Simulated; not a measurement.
**AlAs: short molecular dynamics**

This session takes AlAs and sets out to run short molecular dynamics at set temperatures.

Computed with an electronic-structure code (DFT PBE, scalar-relativistic, plane waves, PAW, unless a step's input says otherwise).

## Step 1: The system as given

The structure is cubic, space group F-43m (No. 216). Conventional cell: a = 5.661 Å, b = 5.661 Å, c = 5.661 Å, α = 90.00°, β = 90.00°, γ = 90.00°. Al (site symmetry -43m) has 4 As at 2.45 Å as nearest neighbours. As (site symmetry -43m) has 4 Al at 2.45 Å as nearest neighbours.

Coordinates:

```
Al As
1.0
     5.66080    0.00000    5.66080
     5.66080    5.66080    0.00000
     0.00000    5.66080    5.66080
Al As
8 8
Direct
  0.00000 0.00000 0.00000
  0.00000 0.50000 0.00000
  0.50000 0.00000 0.00000
  0.50000 0.50000 0.00000
  0.00000 0.00000 0.50000
  0.00000 0.50000 0.50000
  0.50000 0.00000 0.50000
  0.50000 0.50000 0.50000
  0.37500 0.37500 0.37500
  0.37500 0.87500 0.37500
  0.87500 0.37500 0.37500
  0.87500 0.87500 0.37500
  0.37500 0.37500 0.87500
  0.37500 0.87500 0.87500
  0.87500 0.37500 0.87500
  0.87500 0.87500 0.87500
```

The cell is taken as given, not relaxed at this level.

## Step 2: The perfect supercell on the trajectory's mesh

The input, input.yaml:

```yaml
crystal:
  lattice:
    - [5.6608, 0.0, 5.6608]
    - [5.6608, 5.6608, 0.0]
    - [0.0, 5.6608, 5.6608]
  atoms:
    - { symbol: Al, position: [0.0, 0.0, 0.0] }
    - { symbol: Al, position: [0.0, 0.5, 0.0] }
    - { symbol: Al, position: [0.5, 0.0, 0.0] }
    - { symbol: Al, position: [0.5, 0.5, 0.0] }
    - { symbol: Al, position: [0.0, 0.0, 0.5] }
    - { symbol: Al, position: [0.0, 0.5, 0.5] }
    - { symbol: Al, position: [0.5, 0.0, 0.5] }
    - { symbol: Al, position: [0.5, 0.5, 0.5] }
    - { symbol: As, position: [0.375, 0.375, 0.375] }
    - { symbol: As, position: [0.375, 0.875, 0.375] }
    - { symbol: As, position: [0.875, 0.375, 0.375] }
    - { symbol: As, position: [0.875, 0.875, 0.375] }
    - { symbol: As, position: [0.375, 0.375, 0.875] }
    - { symbol: As, position: [0.375, 0.875, 0.875] }
    - { symbol: As, position: [0.875, 0.375, 0.875] }
    - { symbol: As, position: [0.875, 0.875, 0.875] }
  symmetry: { detect: false }
basis:
  ecutwfc: 420
kpoints:
  mp_grid: { grid: [2, 2, 2], shift: [0.5, 0.5, 0.5] }
hamiltonian:
  xc: pbe
scf:
  occupations: { method: gaussian, width: 0.1 }
output:
  forces: true
  stress: true
  eigenvalues: true
```

Run with:

```bash
$ dft run input.yaml --threads 4 --pin off --max-ram 5120MiB --backend cpu --events-out ev --progress --plain --runs-dir out
```

What it wrote, shortened:

```text
Warning: RAYON_NUM_THREADS=4 ignored (pool sized by the plan → 4); use --threads N
[...]
Pseudopotentials: kind: paw
Pseudopotential: Al, paw, valence charge 3, recommended cutoff 420 eV (normal), Al.paw
Pseudopotential: As, paw, valence charge 15, recommended cutoff 420 eV (normal), As.paw
Functional definition: PBE
[...]
Crystal: 16 atoms, lattice volume = 362.797 Å³
Basis set: ecut = 420 eV, 7119 PW (Γ), exchange–correlation on 108×108×108 points (8 copies of the dense FFT grid, shifted against one another)
Bands: 88, of which v1, the nominal top of the filled ones, is band 72 counted from 1 (71 counted from 0)
Symmetry: 1 space group operations
k-points: 4 of 8 (time reversal used)
[...]
SCF iter   1: F=—  HF=-43156.821587 eV  |F-HF|=—  |Δ(HF+E_count)|=         —  Δρ=2.24e-3  dr2=2.57e-2  ethr=1.77e-3  ⟨swp⟩=6.8  Hψ=1442  notcnv=0
[...]
SCF iter   7: F=-43156.814842 eV  HF=-43156.814842 eV  |F-HF|=1.60e-8  |Δ(HF+E_count)|=   9.42e-7  Δρ=1.47e-6  dr2=1.08e-8  ethr=6.94e-11  ⟨swp⟩=8.8  Hψ=1268  notcnv=0
[...]
SCF converged after 7 iterations
Free energy (F): -43156.814842 eV
[...]
E sigma→0 (E₀):  -43156.814842 eV
Fermi energy:    7.231023 eV
[...]
--- Forces (eV/Å), atoms counted from 1 ---
  atom   1  Al     0.00765893     0.00765634     0.00765722
  atom   2  Al     0.00765977     0.00765645     0.00765754
  atom   3  Al     0.00765886     0.00765782     0.00765679
  atom   4  Al     0.00765756     0.00765723     0.00765641
  atom   5  Al     0.00765753     0.00765858     0.00765967
  atom   6  Al     0.00765757     0.00765778     0.00765939
  atom   7  Al     0.00765656     0.00765921     0.00765763
  atom   8  Al     0.00765624     0.00765951     0.00765852
[...]
--- Stress (GPa, compression-positive) ---
        2.589658      -0.584013      -0.584013
       -0.584013       2.589658      -0.584013
       -0.584013      -0.584013       2.589658
  P = ⅓ Tr σ = 2.5897 GPa (25.897 kbar)
--- Band table (eV) ---
[...]
```

It took 3.1 s on 4 threads of an Arm CPU, shared host; peak memory 0.84 GiB.

## Step 3: Dynamics at 1800 K

31 steps of 6 fs with no thermostat (constant energy), velocities drawn for 1800 K, at 1.06 times the reference volume.

input.yaml: that of step 2 with these lines changed.

```diff
@@ -2,5 +2,5 @@
   lattice:
-    - [5.6608, 0.0, 5.6608]
-    - [5.6608, 5.6608, 0.0]
-    - [0.0, 5.6608, 5.6608]
+    - [5.7718242652, 0.0, 5.7718242652]
+    - [5.7718242652, 5.7718242652, 0.0]
+    - [0.0, 5.7718242652, 5.7718242652]
   atoms:
@@ -22,3 +22,2 @@
     - { symbol: As, position: [0.875, 0.875, 0.875] }
-  symmetry: { detect: false }
 basis:
@@ -30,3 +29,5 @@
 scf:
-  occupations: { method: gaussian, width: 0.1 }
+  occupations: { method: fermi_dirac, width: 0.1551 }
+  lower_state_search: "off"
+  convergence: { dr2_threshold: 1.0e-07 }
 output:
@@ -34,2 +35,8 @@
   stress: true
-  eigenvalues: true
+md:
+  timestep: 6.0
+  n_steps: 31
+  ensemble: nve
+  temperature: 1800.0
+  initial_velocities: maxwell_boltzmann
+  seed: 79834
```

Run with:

```bash
$ dft run input.yaml --threads 4 --pin off --max-ram 5120MiB --backend cpu --events-out ev --progress --plain --runs-dir out
```

What it wrote, shortened:

```text
Warning: md: disabling space-group detection — thermal motion breaks the input geometry's symmetry, so no spatial operation reduces the k-mesh or symmetrises the density; time reversal is kept, so that k and −k are solved as one point where they differ and the mesh holds both, and exact [...]
Warning: output.stress: scf.convergence.dr2_threshold = 1e-7 eV (the SCF's general default) is looser than the 1.6e-9 eV advised for a printed stress (1e-10 eV for each atom of the cell: 16). What an SCF threshold leaves in a stress goes as its square root, and in the free energy as the [...]
Warning: RAYON_NUM_THREADS=4 ignored (pool sized by the plan → 4); use --threads N
band count auto-derived: 90 (N_el = 144.0; filled up to band 72; 88 by the electrons, moments and atoms)
[...]
[... 4 set-up lines as earlier in the session ...]
[...]
Crystal: 16 atoms, lattice volume = 384.565 Å³
[...]
md step    31: t =   186.00 fs  T =  1386.6 K  F+E_penalty+E_count = -43156.05790029 eV  E_kin = 2.688513 eV  conserved = -43153.36938731 eV  P_inst = -0.5998 GPa  (7 SCF iters)
SCF converged after 7 iterations
Free energy (F): -43156.057900 eV
[...]
E sigma→0 (E₀):  -43156.054034 eV
Entropy (-TS):   -0.007733 eV (-0.483 meV/atom)
Fermi energy:    6.556781 eV
[...]
--- Forces (eV/Å), atoms counted from 1 ---
  atom   1  Al    -0.63514754     0.22783881     0.26674168
  atom   2  Al     0.32283895    -0.31193064    -0.69262383
  atom   3  Al     0.68910435     0.43316673     0.02793725
  atom   4  Al    -0.84388311    -0.37446404    -0.81855099
  atom   5  Al     0.79195218     0.60943976    -0.27177856
  atom   6  Al    -1.19286616    -0.70840330     0.21934664
  atom   7  Al    -0.82743215     0.10768059     0.04421758
  atom   8  Al    -0.07523423    -0.73918924    -0.20082058
[...]
--- Stress (GPa, compression-positive) ---
       -1.320171      -1.074323      -0.647629
       -1.074327      -1.477774      -0.947977
       -0.647627      -0.947974      -1.390974
  P = ⅓ Tr σ = -1.3963 GPa (-13.963 kbar)
--- MD trajectory: 31 steps, t = 0.0 → 186.0 fs ---
  final state: T = 1386.6 K   F+E_penalty+E_count = -43156.05790029 eV   E_kin = 2.688513 eV
  conserved energy: peak-to-peak 4.457e-2 eV (2.786e-3 eV/atom) over 186.0 fs
```

Wall time 1.8 min (4 threads of an Arm CPU, shared host); peak memory 1 GiB.

## Step 4: Traces and frames

Step by step (energy changes from step 0; pressure with its kinetic part):

| time (fs) | T (K) | potential (meV/atom) | conserved (meV/atom) | pressure (GPa) |
| --- | --- | --- | --- | --- |
| 0.0 | 1800 | 0.0 | 0.00 | -0.4 |
| 6.0 | 1694 | 13.2 | 0.36 | -0.3 |
| 12.0 | 1428 | 46.5 | 1.43 | -0.2 |
| 18.0 | 1130 | 83.7 | 2.55 | -0.1 |
| 24.0 | 930 | 108.2 | 2.79 | -0.2 |
| 30.0 | 860 | 116.1 | 2.25 | -0.4 |
| 36.0 | 864 | 115.1 | 1.77 | -0.8 |
| 42.0 | 878 | 113.3 | 1.60 | -1.1 |
| 48.0 | 869 | 114.4 | 1.61 | -1.5 |
| 54.0 | 831 | 119.1 | 1.66 | -1.7 |
| 60.0 | 768 | 126.7 | 1.72 | -2.0 |
| 66.0 | 688 | 136.6 | 1.78 | -2.2 |
| 72.0 | 599 | 147.4 | 1.87 | -2.3 |
| 78.0 | 515 | 157.7 | 1.97 | -2.4 |
| 84.0 | 451 | 165.6 | 2.09 | -2.5 |
| 90.0 | 424 | 168.9 | 2.20 | -2.5 |
| 96.0 | 449 | 165.9 | 2.16 | -2.6 |
| 102.0 | 516 | 157.5 | 1.84 | -2.6 |
| 108.0 | 588 | 148.3 | 1.47 | -2.6 |
| 114.0 | 625 | 143.7 | 1.39 | -2.5 |
| 120.0 | 617 | 145.0 | 1.65 | -2.3 |
| 126.0 | 593 | 148.2 | 1.99 | -2.0 |
| 132.0 | 594 | 148.3 | 2.13 | -1.7 |
| 138.0 | 638 | 142.8 | 2.06 | -1.4 |
| 144.0 | 722 | 132.6 | 1.97 | -1.1 |
| 150.0 | 836 | 118.8 | 1.94 | -0.9 |
| 156.0 | 973 | 102.1 | 1.86 | -0.8 |
| 162.0 | 1122 | 83.9 | 1.68 | -0.7 |
| 168.0 | 1260 | 67.0 | 1.48 | -0.6 |
| 174.0 | 1362 | 54.5 | 1.32 | -0.6 |
| 180.0 | 1408 | 48.8 | 1.22 | -0.6 |
| 186.0 | 1387 | 51.3 | 1.22 | -0.6 |

Positions and forces at chosen times:

```xyz
16
Lattice="5.772 0.000 5.772 5.772 5.772 0.000 0.000 5.772 5.772" Properties=species:S:1:pos:R:3:forces:R:3 pbc="T T T" time_fs=126.0 T_K=593
Al   -0.016    0.016   -0.122    1.197   -0.569    0.108
Al    3.085    3.213    0.059   -0.546   -0.295    0.818
Al    2.739    0.059    2.897   -0.451   -0.472    0.054
Al    5.841    2.829    2.677    1.122    0.789    1.064
Al    0.018    2.750    2.780   -0.410   -0.792    0.472
Al    2.910    6.189    3.090    0.490   -0.630   -0.064
Al    2.839    2.812    5.304    0.404   -0.178    0.299
Al    5.593    5.342    6.174    0.240    0.871   -0.205
As    4.496    4.408    4.108   -0.816   -0.131    0.641
As    6.844    6.956    4.615    0.865    0.270   -1.675
As    7.420    4.390    7.675   -0.343   -0.374   -1.177
As    9.963    7.047    6.903   -0.037    1.562    1.013
As    4.287    7.328    7.298   -0.919   -1.592   -0.603
As    7.257    9.877    6.880    0.082    1.465    0.815
As    7.279    7.544   10.344   -0.521   -0.304   -0.619
As   10.200   10.125    9.978   -0.356    0.379   -0.939
16
Lattice="5.772 0.000 5.772 5.772 5.772 0.000 0.000 5.772 5.772" Properties=species:S:1:pos:R:3:forces:R:3 pbc="T T T" time_fs=186.0 T_K=1387
Al    0.137    0.070   -0.206   -0.635    0.228    0.267
Al    2.916    2.972    0.261    0.323   -0.312   -0.693
Al    2.779   -0.189    2.789    0.689    0.433    0.028
Al    5.866    3.067    2.971   -0.844   -0.374   -0.819
Al   -0.192    2.775    2.955    0.792    0.609   -0.272
Al    3.050    5.895    2.943   -1.193   -0.708    0.219
Al    2.910    2.742    5.633   -0.827    0.108    0.044
Al    5.833    5.834    5.894   -0.075   -0.739   -0.201
As    4.298    4.324    4.423    0.726    0.666   -0.165
As    7.163    7.050    4.166   -0.135    0.477    0.791
As    7.206    4.313    7.393   -0.226    0.577    0.349
As   10.075    7.197    7.145    0.706   -0.280   -0.599
As    4.333    7.125    7.334    0.208    0.917    0.201
As    7.200   10.095    7.014   -0.101   -0.704   -0.035
As    7.305    7.449   10.085    0.737   -0.549    0.356
As   10.063   10.136   10.103   -0.145   -0.349    0.528
```

Pair distribution functions g(r) over the second half, up to half the cell's height:

| r (Å) | Al-As |
| --- | --- |
| 2.15 | 0.0 |
| 2.25 | 0.3 |
| 2.35 | 1.7 |
| 2.45 | 7.7 |
| 2.55 | 10.4 |
| 2.65 | 2.9 |
| 2.75 | 0.8 |
| 2.85 | 0.1 |
| 2.95 | 0.0 |
| 3.05 | 0.0 |
| 3.15 | 0.0 |
| 3.25 | 0.0 |

## Step 5: The last frame on a finer mesh

The input, input.yaml:

```yaml
crystal:
  lattice:
    - [5.7718242652, 0.0, 5.7718242652]
    - [5.7718242652, 5.7718242652, 0.0]
    - [0.0, 5.7718242652, 5.7718242652]
  atoms:
    - { symbol: Al, position: [0.9880406159, 0.0357618369, 0.9763214935] }
    - { symbol: Al, position: [0.0177571934, 0.4875023722, 0.0274319785] }
    - { symbol: Al, position: [0.4986803766, 0.9827381217, 0.9845437492] }
    - { symbol: Al, position: [0.4997999732, 0.5164695829, 0.0149081926] }
    - { symbol: Al, position: [0.9989683098, 0.9678139677, 0.5130408536] }
    - { symbol: Al, position: [0.0084809441, 0.5198853959, 0.5014454019] }
    - { symbol: Al, position: [0.5024656865, 0.0016326664, 0.4735165207] }
    - { symbol: Al, position: [0.5104880942, 0.5001416704, 0.5107113092] }
    - { symbol: As, position: [0.3808929721, 0.3637560349, 0.3853639612] }
    - { symbol: As, position: [0.3707208838, 0.8703105681, 0.351146404] }
    - { symbol: As, position: [0.8910703774, 0.3574059837, 0.3898723811] }
    - { symbol: As, position: [0.8682430022, 0.8772794931, 0.3696097474] }
    - { symbol: As, position: [0.3934451767, 0.3572698262, 0.8772367216] }
    - { symbol: As, position: [0.3568172206, 0.8906392012, 0.8584091059] }
    - { symbol: As, position: [0.8611332485, 0.4044137106, 0.8861292946] }
    - { symbol: As, position: [0.8687886723, 0.8746232043, 0.8815411143] }
basis:
  ecutwfc: 420
kpoints:
  mp_grid: { grid: [4, 4, 4] }
hamiltonian:
  xc: pbe
scf:
  occupations: { method: fermi_dirac, width: 0.1551 }
output:
  forces: true
  stress: true
  eigenvalues: true
  populations: true
```

Run with:

```bash
$ dft run input.yaml --threads 4 --pin off --max-ram 5120MiB --backend cpu --events-out ev --progress --plain --runs-dir out
```

What it wrote:

```text
Warning: RAYON_NUM_THREADS=4 ignored (pool sized by the plan → 4); use --threads N
band count auto-derived: 90 (N_el = 144.0; filled up to band 72; 88 by the electrons, moments and atoms)
Engine: dft, aarch64-unknown-linux-gnu
[... 4 set-up lines as earlier in the session ...]
  parameter kappa = 0.804
  parameter beta = 0.06672455060314922
  exchange = pbe_x(kappa = kappa, mu = beta*pi^2/3)
  correlation = pbe_c(beta = beta)
Crystal: 16 atoms, lattice volume = 384.565 Å³
Basis set: ecut = 420 eV, 7631 PW (Γ), exchange–correlation on 120×120×120 points (8 copies of the dense FFT grid, shifted against one another)
Bands: 90, of which v1, the nominal top of the filled ones, is band 72 counted from 1 (71 counted from 0)
[... 1 set-up line as earlier in the session ...]
Space group: P1 (ITA 1), of the structure as read, at distance tolerance 7.3e-5 Å
k-points: 36 of 64 (time reversal used)
Non-local potential: Al, projectors of the file, l = 0: 2, l = 1: 2, l = 2: 1
Non-local potential: As, projectors of the file, l = 0: 2, l = 1: 2, l = 2: 3, l = 3: 1
PAW form: soft (Blöchl's): semilocal exchange-correlation on the pseudo side does not see the compensation charge
PAW one-centre angular grid: Al, 110 points (default); XC on 64 Gauss nodes
PAW one-centre angular grid: As, 590 points (default); XC on 64 Gauss nodes
Initial density: superposition of atomic densities (neutral atoms: chi_scale 0, normalization atom), corrected by the library's trained network
Initial wavefunctions: pseudopotential atomic-orbital guess
Functional: x = pbe(κ = 0.804, μ = 0.2195149727645171), c = pbe(β = 0.06672455060314922)
SCF iter   1: F=—  HF=-43156.057712 eV  |F-HF|=—  |Δ(HF+E_count)|=         —  Δρ=1.87e-3  dr2=2.59e-2  ethr=1.77e-3  ⟨swp⟩=6.9  Hψ=13064  notcnv=0
preconditioner: auto → Resta (q_TF=auto, 2.316 Å⁻¹)  ε∞=4.4  [insulator: Δε(μ)=1.049 eV  Ē_g=8.256 eV  σ=0.155 eV  W_gap=0.93  n_scr=64 (ndim 8)  ℏωp=15.1 eV  f_vac=0.008  D(μ)=0.07/eV (n_scr^D=0)  ε∞_Penn≈4.4]
SCF iter   2: F=—  HF=-43156.051494 eV  |F-HF|=—  |Δ(HF+E_count)|=   6.22e-3  Δρ=9.42e-4  dr2=6.55e-3  ethr=1.80e-5  ⟨swp⟩=1.7  Hψ=4490  notcnv=0
SCF iter   3: F=—  HF=-43156.050738 eV  |F-HF|=—  |Δ(HF+E_count)|=   7.56e-4  Δρ=2.30e-4  dr2=2.87e-4  ethr=4.55e-6  ⟨swp⟩=2.0  Hψ=4378  notcnv=0
SCF iter   4: F=—  HF=-43156.050677 eV  |F-HF|=—  |Δ(HF+E_count)|=   6.12e-5  Δρ=1.11e-4  dr2=9.80e-5  ethr=1.99e-7  ⟨swp⟩=2.0  Hψ=5832  notcnv=0
SCF iter   5: F=—  HF=-43156.050669 eV  |F-HF|=—  |Δ(HF+E_count)|=   8.72e-6  Δρ=4.31e-5  dr2=1.02e-5  ethr=6.80e-8  ⟨swp⟩=2.0  Hψ=5832  notcnv=0
SCF iter   6: F=—  HF=-43156.050683 eV  |F-HF|=—  |Δ(HF+E_count)|=   1.47e-5  Δρ=9.81e-6  dr2=3.78e-7  ethr=7.07e-9  ⟨swp⟩=2.0  Hψ=5884  notcnv=0
```

Wall time 35 s (4 threads of an Arm CPU, shared host).

The run hit its time limit, so its numbers aren't used.

## Step 6: Outcome

| quantity | value |
| --- | --- |
| mean temperature, second half (1800 K run) | 856 K, spread 331 K |
| mean pressure, second half (1800 K run) | -1.5 GPa |
| mean potential energy above the perfect cell (1800 K run) | 112 meV/atom |
| mean square move, first to last frame (1800 K run) | Al 0.05, As 0.03 Å² |
| largest change of the conserved energy (1800 K run) | 2.79 meV/atom |

Over the second half of the 1800 K run the temperature averages 856 K, with a standard deviation of 331 K; without a thermostat part of the starting kinetic energy has gone into potential energy. The conserved energy moves by 2.79 meV/atom, 1.2 % of the kinetic energy at the starting temperature, which is small. Among the stored frames no atom gets farther than 0.7 Å from its first place (drift of the whole removed), against a shortest distance of 2.50 Å, so within this short run the atoms stay near their sites. The time step is on the long side for these atoms. Runs this short are not equilibrated, so the means are rough.
